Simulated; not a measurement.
# MgO2 under changes of volume

One of the cells (9.382 Å³/atom); the others are scaled copies at fixed shape and fractional positions:

```
CELL_PARAMETERS angstrom
4.82861 0.00000 0.00000
0.00000 4.82861 0.00000
0.00000 0.00000 4.82861
ATOMIC_POSITIONS crystal
Mg 0.00000 0.00000 0.00000
Mg 0.50000 0.00000 0.50000
Mg 0.50000 0.50000 0.00000
Mg 0.00000 0.50000 0.50000
O 0.58942 0.91058 0.08942
O 0.91058 0.08942 0.58942
O 0.08942 0.58942 0.91058
O 0.41058 0.41058 0.41058
O 0.58942 0.58942 0.58942
O 0.91058 0.41058 0.08942
O 0.08942 0.91058 0.41058
O 0.41058 0.08942 0.91058
```

The cell is a database's computed one.

| Property | Result |
| --- | --- |
| Program | unnamed code |
| Functional | PBE |
| Potentials or basis | PseudoDojo standard (PBE files) |
| Cutoff | 1143 eV |
| Density cutoff | 4572 eV |
| k mesh | 6 × 6 × 6 |
| Occupations | fermi-dirac, width 0.05 eV |
| Spin | no spin polarisation |

| volume (Å³/atom) | energy over the lowest point (meV/atom) | pressure (GPa) | gap on the mesh (eV) | largest force (eV/Å) |
| --- | --- | --- | --- | --- |
| 8.819 | 43.56 | 16.6 | 4.29 | 0.303 |
| 9.007 | ? | ? | ? | ? |
| 9.194 | 14.08 | 8.8 | 4.04 | 0.024 |
| 9.382 | 5.76 | 5.5 | 3.92 | 0.103 |
| 9.569 | 1.19 | 2.4 | 3.81 | 0.221 |
| 9.757 | 0.00 | -0.3 | 3.70 | 0.332 |
| 9.945 | 1.88 | -2.8 | 3.60 | 0.437 |

Problem. What does the run at 9.007 Å³/atom give?

Solution. Energy over the lowest point 26.53 meV/atom; pressure 12.5 GPa; gap on the mesh 4.16 eV; largest force 0.159 eV/Å.

Worked out: A Birch-Murnaghan fit of order 3 (a polynomial in V^(-2/3)) to the other rows has its minimum at 9.73 Å³/atom with B0 = V·E''(V) = 137 GPa and B' = 4.2 at fixed shape and positions, which overstates the stiffness. It gives 26.49 meV/atom at 9.007 Å³/atom, against the run's 26.53, and -dE/dV = 12.5 GPa, against 12.5. A straight line through the other rows of the gap, of slope -5.75 eV per unit of ln V, gives 4.16 eV, against the run's 4.16.

Energies are extrapolated to zero smearing.

A mesh can miss the band edges.

Time and hardware: 7 timed runs behind this (PBE single point; inputs of 12 atoms) needed 15 to 25 s of wall time each (median 23 s), on 2 threads of Arm Neoverse V1. Launch command: `dft run input.yaml --threads 2 --pin off --max-ram 5120MiB --backend cpu --events-out ev --progress --plain --runs-dir out`. The hosts were shared with other jobs. The program was a development build.
